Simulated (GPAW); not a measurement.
# TaSeS (P3m1) in GPAW: convergence with k mesh

Aim: find how far k mesh must go before the results for TaSeS settle, at RPBE. This setting moves, with any that are tied to it; all else stays.

All numbers are computed with GPAW 26.7.0; they aren't measurements. Logs are shortened: lines on timing, memory, paths and dates and some standing lists are left out, and cuts for length are marked. The log counts tension as positive stress, the text compression.

## 1. Starting point

It takes space group P3m1 (No. 156, trigonal). The conventional cell has a = 3.433 Å, b = 3.433 Å, c = 6.400 Å, α = 90.00°, β = 90.00°, γ = 120.00°. Ta (site symmetry 3m) has 3 S at 2.49 Å and 3 Se at 2.62 Å as nearest neighbours. Se (site symmetry 3m) has 3 Ta at 2.62 Å as nearest neighbours. S (site symmetry 3m) has 3 Ta at 2.49 Å as nearest neighbours.

The cell comes from a database or a generator and needn't be the stable form of this composition.

## 2. With k mesh 2 × 2 × 1

File run.py:

```python
from ase.dft.bandgap import bandgap
from ase.io import read, write
from ase.units import GPa
from gpaw import GPAW, PW

atoms = read('POSCAR')

calc = GPAW(mode=PW(600),
            xc='RPBE',
            kpts={'size': (2, 2, 1), 'gamma': True},
            occupations={'name': 'fermi-dirac', 'width': 0.05},
            nbands=25,
            convergence={'density': 1e-05, 'energy': 1e-05},
            maxiter=100,
            txt='gpaw.txt')
atoms.calc = calc
energy = atoms.get_potential_energy()
forces = atoms.get_forces()
stress = atoms.get_stress()
calc.write('gs.gpw')
write('result.traj', atoms)
print(f'Energy: {energy:.6f} eV')
print('Forces (eV/A):')
print(forces.round(4))
print('Stress (GPa):', (stress / GPa).round(3))
print('Fermi level:', round(calc.get_fermi_level(), 4), 'eV')
print(f'Gap: {bandgap(calc)[0]:.4f} eV, direct: {bandgap(calc, direct=True)[0]:.4f} eV')
```

File POSCAR:

```
TaSeS
1.0
    3.4333277683      0.0000000000      0.0000000000
   -1.7166638842      2.9733490669      0.0000000000
    0.0000000000      0.0000000000      6.3999500000
Ta Se S
1 1 1
Direct
    0.0000000000      0.0000000000      0.0105970000
    0.6666666667      0.3333333333      0.7439080000
    0.3333333333      0.6666666667      0.2454950000
```

Potentials or basis: the program's PAW data sets (release 1.2.1) made for this functional, pw.

Started as:

```console
OMP_NUM_THREADS=1 python run.py
```

gpaw.txt:

```text
__  _  _
 | _ |_)|_||  |
 |__||  | ||/\| - 26.7.0

Input parameters:
  mode=PW(ecut=600.0),
  convergence={'density': 1e-05, 'energy': 1e-05},
  kpts=MonkhorstPack(size=(2, 2, 1), gamma=True),
  maxiter=100,
  nbands=25,
  occupations=Occupations(name='fermi-dirac', width=0.05),
  xc=XC(name='RPBE')

Diagonalizing LCAO Hamiltonian
Converting LCAO to pw mode

            Se

         S

       Ta

Atoms  # Å, Bohr magnetons
|   | symbol |         x |        y |        z |    initial magnetic moments |
|---|--------|-----------|----------|----------|-----------------------------|
| 0 |     Ta |  0.000000 | 0.000000 | 0.067820 | ( 0.0000,  0.0000,  0.0000) |
| 1 |     Se |  1.716664 | 0.991116 | 4.760974 | ( 0.0000,  0.0000,  0.0000) |
| 2 |      S | -0.000000 | 1.982233 | 1.571156 | ( 0.0000,  0.0000,  0.0000) |

Unit cell  # Å
| periodic |         x |        y |        z |  lengths |     angles |
|----------|-----------|----------|----------|----------|------------|
|      yes |  3.433328 | 0.000000 | 0.000000 | 3.433328 |  90.000000 |
|      yes | -1.716664 | 2.973349 | 0.000000 | 3.433328 |  90.000000 |
|      yes |  0.000000 | 0.000000 | 6.399950 | 6.399950 | 120.000000 |

Number of symmetries: 6
Symmetry operations  # r_c * U_cc + t_c -> r_c
|   | kind |            matrix            |
|---|------|------------------------------|
| 0 |  σ   |  1, 1, 0,  0,-1, 0,  0, 0, 1 |
| 1 |  E   |  1, 0, 0,  0, 1, 0,  0, 0, 1 |
| 2 |  C3  |  0, 1, 0, -1,-1, 0,  0, 0, 1 |
| 3 |  σ   |  0,-1, 0, -1, 0, 0,  0, 0, 1 |
| 4 |  σ   | -1, 0, 0,  1, 1, 0,  0, 0, 1 |
| 5 |  C3  | -1,-1, 0,  1, 0, 0,  0, 0, 1 |

BZ-sampling:
  Number of BZ points: 4
  Number of IBZ points: 2

  Monkhorst-Pack size: [2, 2, 1]
  Monkhorst-Pack shift: [0.25, 0.25, 0.0]

K-points  # in reciprocal-cell coordinates
|   |                                coordinates |     weight |
|---|--------------------------------------------|------------|
| 0 | (  0.00000000,   0.00000000,   0.00000000) | 0.25000000 |
| 1 | (  0.50000000,   0.50000000,   0.00000000) | 0.75000000 |

Plane wave coefficients: 2186
Cutoff: 600.0 eV

Spin-components: 1 (collinear spins)
Bands:           25
Projectors:      16
Spin-degeneracy: 2
Datatype:        complex128

Parallelization:
  kpt:    1
  domain: 1
  band:   1

Density:
  Valence electrons: 25.0
  Components: 1
  Grid points: [20 20 40]
  Charge: 0.0  # |e|

Potential:
  Grid points: [20 20 40]

species:
  Ta:
    name:    Tantalum
    Z:       73.0
    valence: 13
    core:    60
    charge:  0.0  # [|e|]
    compensation charges:
      type: gauss
      rc: 0.42  # [Å]
      lmax: 2
    cutoffs:
      filter: 2.36  # [Å]
      core: 3.45  # [Å]
    projectors
    | kind |    occ | energy [eV] | rcut [Å] |
    |------|--------|-------------|----------|
    |   5s |  2.000 |     -72.771 |    1.365 |
    |   6s |  2.000 |      -5.369 |    1.365 |
    |   5p |  6.000 |     -39.410 |    1.349 |
    |   6p |  0.000 |      -1.395 |    1.349 |
    |   5d |  3.000 |      -3.553 |    1.307 |
    |    d |        |      23.659 |    1.307 |

    Using partial waves for Ta as LCAO basis

  Se:
    name:    Selenium
    Z:       34.0
    valence: 6
    core:    28
    charge:  0.0  # [|e|]
    compensation charges:
      type: gauss
      rc: 0.27  # [Å]
      lmax: 2
    cutoffs:
      filter: 1.77  # [Å]
      core: 2.67  # [Å]
    projectors
    | kind |    occ | energy [eV] | rcut [Å] |
    |------|--------|-------------|----------|
    |   4s |  2.000 |     -17.221 |    0.847 |
    |   4p |  4.000 |      -6.481 |    1.005 |
    |    s |        |       9.991 |    0.847 |
    |    p |        |      20.730 |    1.005 |
    |    d |        |       0.000 |    0.847 |

    Using partial waves for Se as LCAO basis

  S:
    name:    Sulfur
    Z:       16.0
    valence: 6
    core:    10
    charge:  0.0  # [|e|]
    compensation charges:
      type: gauss
      rc: 0.24  # [Å]
      lmax: 2
    cutoffs:
      filter: 1.77  # [Å]
      core: 1.66  # [Å]
    projectors
    | kind |    occ | energy [eV] | rcut [Å] |
    |------|--------|-------------|----------|
    |   3s |  2.000 |     -17.247 |    0.974 |
    |   3p |  4.000 |      -6.991 |    0.979 |
    |    s |        |       9.964 |    0.974 |
    |    p |        |      20.220 |    0.979 |
    |    d |        |       0.000 |    0.900 |

    Using partial waves for S as LCAO basis

Reference energy: -501156.743547  # eV

eigensolver:
  PPCG
  Converge bands: occupied
  niter=2

density mixing:
  MSR1-Mixer
  Pratt-step length: 0.05
  Maximum mixing coefficient: 0.75
  Old densities: 10
  SVD Regularization: 0.005
  Good broyden scale: 1.0
  Trust region scale: 1.0
  Backstep threshold: 4.0
  History deletion threshold: 6.0
  Fourier metric: weight=20.0, sigma=0.015

occupation numbers:
  Fermi-Dirac:
    width: 0.0500  # eV

poisson solver:
  ecut: 4800.0  # eV

xc functional:
  name: RPBE with 2 nearest neighbor stencil

convergence criteria:
- Maximum integral of absolute [dens]ity change: 1e-05 electrons / valence electron
- Maximum [total energy] change in last 3 cyles: 1e-05 eV / valence electron
- Maximum integral of absolute [eigenst]ate change: 4e-08 eV^2 / valence electron
maximum number of iterations: 100

SCF iterations
|iter     | |      energy | eigst |  dens |
|---------|-|-------------|-------|-------|
|iter:   1| |  -18.248557 | +0.08 |       |
|iter:   2| |  -18.128856 | -2.03 | -1.10 |
|iter:   3| |  -17.834511 | -1.85 | -1.16 |
|iter:   4| |  -17.786008 | -2.42 | -1.46 |
|iter:   5| |  -17.779069 | -3.03 | -1.74 |
|iter:   6| |  -17.780991 | -3.90 | -2.11 |
|iter:   7| |  -17.780435 | -4.75 | -2.64 |
|iter:   8| |  -17.780466 | -5.92 | -3.25 |
|iter:   9| |  -17.780460c| -6.77 | -3.73 |
|iter:  10| |  -17.780461c| -7.93c| -4.35 |
|iter:  11| |  -17.780461c| -7.72c| -4.94 |
|iter:  12| |  -17.780461c| -8.34c| -5.63c|

Converged in 12 steps
Energy contributions relative to reference atoms: (reference = -501156.743547)

Energy contributions:
  Kinetic:          24.114025
  Coulomb:         -24.229108
  Zero:             -0.143909
  External:          0.000000
  Xc:              -17.503808
  Entropy:          -0.035324
  Spinorbit:         0.000000
  ----------------------------
  Free energy:     -17.798123
  Extrapolated:    -17.780461

dipole moment: (-5.604888, -10.957615, -21.259290)  # |e|*Ang

Fermi level: 7.079
Eigenvalues  # (at kpt = [0.000, 0.000, 0.000])
| band index |      eig [eV] | occ [0-2] |
|------------|---------------|-----------|
|          0 |       -61.531 |     2.000 |
|        ... |               |           |
|          2 |       -28.173 |     2.000 |
|          3 |       -28.118 |     2.000 |
|          4 |        -7.308 |     2.000 |
|          5 |        -5.799 |     2.000 |
|          6 |         0.902 |     2.000 |
|          7 |         3.830 |     2.000 |
[... 8 lines left out ...]
|         16 |        11.113 |     0.000 |
|         17 |        12.062 |     0.000 |
|        ... |               |           |
|         24 |        20.600 |     0.000 |

No gap
No difference between direct/indirect transitions

Forces  # eV/Ang
|       x |        y |        z |
|---------|----------|----------|
| 0.00000 |  0.00000 |  0.53072 |  # Ta   0
| 0.00000 | -0.00000 | -0.79830 |  # Se   1
| 0.00000 | -0.00000 |  0.26753 |  # S    2

Stress tensor  # eV/Ang^3
|         x |         y |         z |
|-----------|-----------|-----------|
| -0.032454 | -0.000000 | -0.000000 |
| -0.000000 | -0.032454 |  0.000000 |
| -0.000000 |  0.000000 | -0.042950 |

# Writing to gs.gpw (mode='')
```

It took 4.9 s on 1 thread of Arm Neoverse V1, shared host; peak memory 0.15 GiB.

Results:

```
Free energy            : -17.7981 eV
Pressure               : 5.8 GPa
Largest force          : 0.798 eV/Å
Band gap on the k mesh : none (metal or under the smearing width)
```

## 3. With k mesh 3 × 3 × 2

Edit run.py of step 2 so:

```diff
@@ -9,3 +9,3 @@
             xc='RPBE',
-            kpts={'size': (2, 2, 1), 'gamma': True},
+            kpts={'size': (3, 3, 2), 'gamma': True},
             occupations={'name': 'fermi-dirac', 'width': 0.05},
```

POSCAR is that of step 2.

Potentials or basis: the program's PAW data sets (release 1.2.1) made for this functional, pw.

Started as:

```console
OMP_NUM_THREADS=1 python run.py
```

Wall time 8.9 s (1 thread of Arm Neoverse V1, shared host); peak memory 0.16 GiB.

Results:

| Quantity | Value |
| --- | --- |
| Free energy | -18.9541 eV |
| Pressure | 1.8 GPa |
| Largest force | 0.171 eV/Å |
| Band gap on the k mesh | none (metal or under the smearing width) |

## 4. With k mesh 4 × 4 × 2

Edit run.py of step 3 so:

```diff
@@ -9,3 +9,3 @@
             xc='RPBE',
-            kpts={'size': (3, 3, 2), 'gamma': True},
+            kpts={'size': (4, 4, 2), 'gamma': True},
             occupations={'name': 'fermi-dirac', 'width': 0.05},
```

POSCAR is that of step 3.

Started as:

```console
OMP_NUM_THREADS=1 python run.py
```

Run time: 11 s. Hardware: 1 thread of Arm Neoverse V1, shared host; peak memory 0.16 GiB.

Results:

- Free energy: -19.0402 eV
- Pressure: 2.4 GPa
- Largest force: 0.214 eV/Å
- Band gap on the k mesh: none (metal or under the smearing width)

## 5. With k mesh 5 × 5 × 2

Edit run.py of step 4 so:

```diff
@@ -9,3 +9,3 @@
             xc='RPBE',
-            kpts={'size': (4, 4, 2), 'gamma': True},
+            kpts={'size': (5, 5, 2), 'gamma': True},
             occupations={'name': 'fermi-dirac', 'width': 0.05},
```

POSCAR is that of step 4.

Started as:

```console
OMP_NUM_THREADS=1 python run.py
```

It took 12 s on 1 thread of Arm Neoverse V1, shared host; peak memory 0.16 GiB.

The run converged. Its results:

* Free energy: -19.0245 eV
* Pressure: 2.7 GPa
* Largest force: 0.283 eV/Å
* Band gap on the k mesh: none (metal or under the smearing width)

## 6. With k mesh 6 × 6 × 3

Edit run.py of step 5 so:

```diff
@@ -9,3 +9,3 @@
             xc='RPBE',
-            kpts={'size': (5, 5, 2), 'gamma': True},
+            kpts={'size': (6, 6, 3), 'gamma': True},
             occupations={'name': 'fermi-dirac', 'width': 0.05},
```

POSCAR is that of step 5.

Potentials or basis: the program's PAW data sets (release 1.2.1) made for this functional, pw.

Started as:

```console
OMP_NUM_THREADS=1 python run.py
```

Run time: 18 s. Hardware: 1 thread of Arm Neoverse V1, shared host; peak memory 0.17 GiB.

It converged, with:

```yaml
Free_energy: -19.0046 eV
Pressure: 2.4 GPa
Largest_force: 0.124 eV/Å
Band_gap_on_the_k_mesh: none (metal or under the smearing width)
```

## 7. With k mesh 7 × 7 × 3

Edit run.py of step 6 so:

```diff
@@ -9,3 +9,3 @@
             xc='RPBE',
-            kpts={'size': (6, 6, 3), 'gamma': True},
+            kpts={'size': (7, 7, 3), 'gamma': True},
             occupations={'name': 'fermi-dirac', 'width': 0.05},
```

POSCAR is that of step 6.

Started as:

```console
OMP_NUM_THREADS=1 python run.py
```

Run time: 21 s. Hardware: 1 thread of Arm Neoverse V1, shared host; peak memory 0.17 GiB.

It converged, with:

- Free energy: -19.0123 eV
- Pressure: 2.2 GPa
- Largest force: 0.054 eV/Å
- Band gap on the k mesh: none (metal or under the smearing width)

## 8. With k mesh 8 × 8 × 4

Edit run.py of step 7 so:

```diff
@@ -9,3 +9,3 @@
             xc='RPBE',
-            kpts={'size': (7, 7, 3), 'gamma': True},
+            kpts={'size': (8, 8, 4), 'gamma': True},
             occupations={'name': 'fermi-dirac', 'width': 0.05},
```

POSCAR is that of step 7.

Started as:

```console
OMP_NUM_THREADS=1 python run.py
```

Run time: 35 s. Hardware: 1 thread of Arm Neoverse V1, shared host; peak memory 0.19 GiB.

Results (log left out):

| Property | Result |
| --- | --- |
| Free energy | -19.0200 eV |
| Pressure | 2.3 GPa |
| Largest force | 0.023 eV/Å |
| Band gap on the k mesh | none (metal or under the smearing width) |

## 9. With k mesh 10 × 10 × 5

Edit run.py of step 8 so:

```diff
@@ -9,3 +9,3 @@
             xc='RPBE',
-            kpts={'size': (8, 8, 4), 'gamma': True},
+            kpts={'size': (10, 10, 5), 'gamma': True},
             occupations={'name': 'fermi-dirac', 'width': 0.05},
```

POSCAR is that of step 8.

Potentials or basis: the program's PAW data sets (release 1.2.1) made for this functional, pw.

Started as:

```console
OMP_NUM_THREADS=1 python run.py
```

Wall time 56 s (1 thread of Arm Neoverse V1, shared host); peak memory 0.22 GiB.

It converged, with:

```yaml
Free_energy: -19.0356 eV
Pressure: 2.3 GPa
Largest_force: 0.070 eV/Å
Band_gap_on_the_k_mesh: none (metal or under the smearing width)
```

## 10. With k mesh 12 × 12 × 6

Edit run.py of step 9 so:

```diff
@@ -9,3 +9,3 @@
             xc='RPBE',
-            kpts={'size': (10, 10, 5), 'gamma': True},
+            kpts={'size': (12, 12, 6), 'gamma': True},
             occupations={'name': 'fermi-dirac', 'width': 0.05},
```

POSCAR is that of step 9.

Started as:

```console
OMP_NUM_THREADS=1 python run.py
```

It took 94 s on 1 thread of Arm Neoverse V1, shared host; peak memory 0.28 GiB.

It converged, with:

- Free energy: -19.0355 eV
- Pressure: 2.3 GPa
- Largest force: 0.067 eV/Å
- Band gap on the k mesh: none (metal or under the smearing width)

## 11. The series at a glance

```tsv
k mesh	energy less the tightest run, at zero smearing (meV/atom)	pressure (GPa)	largest force (eV/Å)	SCF cycles	CPU time (s)	peak memory (GiB)
2 × 2 × 1	416.14	5.76	0.798	12	4.9	0.15
3 × 3 × 2	27.13	1.80	0.171	12	8.9	0.16
4 × 4 × 2	-1.37	2.39	0.214	12	11	0.16
5 × 5 × 2	2.91	2.66	0.283	11	12	0.16
6 × 6 × 3	11.27	2.42	0.124	11	18	0.17
7 × 7 × 3	8.46	2.25	0.054	11	21	0.17
8 × 8 × 4	6.22	2.31	0.023	11	35	0.19
10 × 10 × 5	-0.38	2.34	0.070	11	56	0.22
12 × 12 × 6	0.00	2.29	0.067	11	94	0.28
```

Against the tightest run, the energy stays within 1 meV/atom from 10 × 10 × 5 on; the pressure stays within 0.1 GPa from 7 × 7 × 3 on; the largest force stays within 0.005 eV/Å from 10 × 10 × 5 on. Meshes of other sizes hit other points, so gaps and Fermi surfaces needn't settle smoothly. The tightest run that finished is the yardstick and may itself not be fully converged.

Caveats: this functional lacks dispersion, which binds the layers, so the pressure and a relaxed spacing across them are unreliable.
